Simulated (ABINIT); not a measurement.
# Sn2Pt (Fm-3m) in ABINIT: single point with LDA

Aim: the single point of Sn2Pt with LDA.

All numbers are computed with ABINIT 10.8.3 (patched build); they aren't measurements. Logs are shortened: lines on timing, memory, paths and dates and some standing lists are left out, and cuts for length are marked. The log counts tension as positive stress, the text compression.

## Step 1: The structure

The structure is cubic, space group Fm-3m (No. 225). The conventional cell has a = 6.425 Å, b = 6.425 Å, c = 6.425 Å, α = 90.00°, β = 90.00°, γ = 90.00°. Pt (site symmetry m-3m) is surrounded by 8 Sn at 2.78 Å. Sn (site symmetry -43m) is surrounded by 4 Pt at 2.78 Å.

## Step 2: Single point, LDA

Contents of run.abi:

```
pp_dirpath "./"
pseudos "Pt.upf, Sn.upf"

acell 8.5853301607 8.5853301607 8.5853301607
rprim
     0.0000000000     0.7071067812     0.7071067812
     0.7071067812     0.0000000000     0.7071067812
     0.7071067812     0.7071067812     0.0000000000
ntypat 2
znucl 78 50
natom 3
typat 1 2 2
xred
     0.0000000000     0.0000000000     0.0000000000
     0.7500000000     0.7500000000     0.7500000000
     0.2500000000     0.2500000000     0.2500000000

ecut 35.0

kptopt 1
ngkpt 5 5 5
nshiftk 1
shiftk 0.0 0.0 0.0

ixc 7

nband 28
occopt 3
tsmear 0.05 eV

nstep 100
tolvrs 1.0e-10

iomode 3
prtwf 0
prteig 0
prtebands 0
enunit 1
prtvol 2
prtden 1
prtvha 1
prtvclmb 1
prtpot 1
prtelf 1
```

Potentials or basis: PseudoDojo NC SR LDA v0.4.1 standard.

Command:

```console
> mpirun --bind-to none -np 4 abinit run.abi > log 2>&1
```

run.abo:

```text
.Version 10.8.3 of ABINIT
 Symmetries : space group Fm -3 m (#225); Bravais cF (face-center cubic)
================================================================================
 Values of the parameters that define the memory need of the present run
     intxc =       0    ionmov =       0      iscf =       7    lmnmax =       8
     lnmax =       8     mgfft =      48  mpssoang =       4    mqgrid =    3001
     natom =       3  nloc_mem =       1    nspden =       1   nspinor =       1
    nsppol =       1      nsym =      48    n1xccc =    2501    ntypat =       2
    occopt =       3   xclevel =       1
       mpw =        4441          nfft =      110592          nkpt =          10
================================================================================
================================================================================

--------------------------------------------------------------------------------
------------- Echo of variables that govern the present computation ------------
--------------------------------------------------------------------------------
 -outvars: echo values of preprocessed input variables --------
            acell      8.5853301607E+00  8.5853301607E+00  8.5853301607E+00 Bohr
              amu      1.95080000E+02  1.18710000E+02
             ecut      3.50000000E+01 Hartree
           enunit           1
              ixc           7
         kptrlatt        5    0    0      0    5    0      0    0    5
          kptrlen      4.29266508E+01
            natom           3
            nband          28
            ngfft          48      48      48
             nkpt          10
            nstep         100
             nsym          48
           ntypat           2
           occopt           3
        prtebands           0
           prteig           0
           prtelf           1
           prtpot           1
         prtvclmb           1
           prtvha           1
           prtvol           2
            prtwf           0
            rprim      0.0000000000E+00  7.0710678120E-01  7.0710678120E-01
                       7.0710678120E-01  0.0000000000E+00  7.0710678120E-01
                       7.0710678120E-01  7.0710678120E-01  0.0000000000E+00
          spgroup         225
           tolvrs      1.00000000E-10
           tsmear      1.83746611E-03 Hartree
            typat      1  2  2
           xangst      0.0000000000E+00  0.0000000000E+00  0.0000000000E+00
                       4.8187499968E+00  4.8187499968E+00  4.8187499968E+00
[... 215 lines left out ...]
   3.66672    3.66672    5.35791    5.35791    5.92913   11.41024   11.41024   11.41024
  11.74590   11.74590   11.74590   13.04135
 kpt#   2, nband= 28, wtk=  0.06400, kpt=  0.2000  0.0000  0.0000 (reduced coord)
 -90.24914  -44.30658  -44.30637  -44.30637  -12.81414  -12.81414  -12.73782  -12.72977
 -12.72977  -12.61189  -12.61189  -12.60886  -12.51716  -12.51716   -2.40120    2.54473
   3.85523    3.85523    5.27703    5.27703    6.80548    8.42457    9.94347    9.94347
  11.48060   12.03486   12.03486   13.24724
 kpt#   3, nband= 28, wtk=  0.06400, kpt=  0.4000  0.0000  0.0000 (reduced coord)
 -90.24911  -44.30663  -44.30641  -44.30641  -12.72376  -12.72376  -12.70628  -12.69245
 -12.69245  -12.64677  -12.64677  -12.64670  -12.61011  -12.61011   -1.13398    0.93351
   4.11768    4.11768    5.19383    5.34001    5.34001    8.57762    8.57762    9.23211
  10.31119   11.80961   11.80961   15.29111
 kpt#   4, nband= 28, wtk=  0.04800, kpt=  0.2000  0.2000  0.0000 (reduced coord)
 -90.24907  -44.30643  -44.30623  -44.30623  -12.84232  -12.77156  -12.75544  -12.71856
[... 18 lines left out ...]
 kpt#   8, nband= 28, wtk=  0.04800, kpt=  0.4000  0.4000  0.0000 (reduced coord)
 -90.24909  -44.30677  -44.30637  -44.30637  -12.83201  -12.77366  -12.70482  -12.67660
 -12.67660  -12.65633  -12.65633  -12.64593  -12.58843  -12.48516   -0.45079    1.53526
   3.01874    4.61519    4.61519    5.46289    5.65630    6.25403    6.25403    8.27838
  11.14004   15.42838   15.42838   15.51729
 kpt#   9, nband= 28, wtk=  0.09600, kpt= -0.4000  0.4000  0.0000 (reduced coord)
 -90.24904  -44.30652  -44.30635  -44.30630  -12.79924  -12.75646  -12.73804  -12.67643
 -12.67074  -12.66230  -12.66010  -12.60980  -12.60240  -12.52206    0.46146    0.99505
   2.45038    4.40617    4.94548    5.03717    5.23790    6.03255    6.45281    9.07445
  12.06908   14.25823   14.47657   16.52893
 kpt#  10, nband= 28, wtk=  0.19200, kpt= -0.4000  0.4000  0.2000 (reduced coord)
 -90.24911  -44.30670  -44.30651  -44.30647  -12.78355  -12.73789  -12.72864  -12.69337
 -12.67490  -12.65815  -12.64982  -12.61485  -12.61170  -12.54559   -0.01439    1.03322
   3.37349    3.75243    4.76492    5.07741    5.59839    5.74594    7.02795   10.27398
  11.64094   12.84908   14.64161   15.46524
 Total charge density [el/Bohr^3]
)     Maximum=    1.4215E+00  at reduced coord.    0.0625    0.9375    0.9375
)Next maximum=    1.4215E+00  at reduced coord.    0.9375    0.0625    0.9375
)     Minimum=    1.4108E-04  at reduced coord.    0.2500    0.2500    0.2500
)Next minimum=    1.4108E-04  at reduced coord.    0.7500    0.7500    0.7500
   Integrated=    4.6000E+01

--- !EnergyTerms
iteration_state     : {dtset: 1, }
comment             : Components of total free energy in Hartree
kinetic             :  1.31092320916047E+02
hartree             :  6.34990393971106E+01
xc                  : -6.71634656273552E+01
Ewald energy        : -1.86068096383355E+02
psp_core            :  9.40579598669280E+00
local_psp           : -2.01965519340538E+02
non_local_psp       : -3.66937593978535E+01
internal            : -2.87893684449251E+02
'-kT*entropy'       : -6.04666462864416E-04
total_energy        : -2.87894289115713E+02
total_energy_eV     : -7.83400269913980E+03
band_energy         : -2.28841572089994E+01
...

 Cartesian components of stress tensor (hartree/bohr^3)
  sigma(1 1)=  7.59432872E-05  sigma(3 2)=  0.00000000E+00
  sigma(2 2)=  7.59432872E-05  sigma(3 1)=  0.00000000E+00
  sigma(3 3)=  7.59432872E-05  sigma(2 1)=  0.00000000E+00

-Cartesian components of stress tensor (GPa)         [Pressure= -2.2343E+00 GPa]
- sigma(1 1)=  2.23432865E+00  sigma(3 2)=  0.00000000E+00
- sigma(2 2)=  2.23432865E+00  sigma(3 1)=  0.00000000E+00
- sigma(3 3)=  2.23432865E+00  sigma(2 1)=  0.00000000E+00

== END DATASET(S) ==============================================================
================================================================================

 -outvars: echo values of variables after computation  --------
            acell      8.5853301607E+00  8.5853301607E+00  8.5853301607E+00 Bohr
           etotal     -2.8789428912E+02
            fcart      1.3716380560E-31  2.1657442989E-32 -6.4972328966E-32
                       7.6522965227E-31  3.0320420184E-31 -9.0961260553E-31
                      -9.0239345786E-31 -3.2486164483E-31  9.7458493449E-31
            rprim      0.0000000000E+00  7.0710678120E-01  7.0710678120E-01
                       7.0710678120E-01  0.0000000000E+00  7.0710678120E-01
                       7.0710678120E-01  7.0710678120E-01  0.0000000000E+00
           strten      7.5943287165E-05  7.5943287165E-05  7.5943287165E-05
                       0.0000000000E+00  0.0000000000E+00  0.0000000000E+00
           xangst      0.0000000000E+00  0.0000000000E+00  0.0000000000E+00
                       4.8187499968E+00  4.8187499968E+00  4.8187499968E+00
                       1.6062499989E+00  1.6062499989E+00  1.6062499989E+00
             xred      0.0000000000E+00  0.0000000000E+00  0.0000000000E+00
                       7.5000000000E-01  7.5000000000E-01  7.5000000000E-01
                       2.5000000000E-01  2.5000000000E-01  2.5000000000E-01
 Calculation completed.
```

Wall time 20 s (4 MPI ranks of Arm Neoverse V1, shared host); peak memory 0.32 GiB.

Results:

| Property | Result |
| --- | --- |
| Free energy | -7834.0027 eV |
| Band gap on the k mesh | none (metal or under the smearing width) |
| Valence electrons inside the program's atomic spheres | Pt 14.57; Sn 10.58 |

Caveat: the cutoff is too short for stress, so the log's stress isn't used.
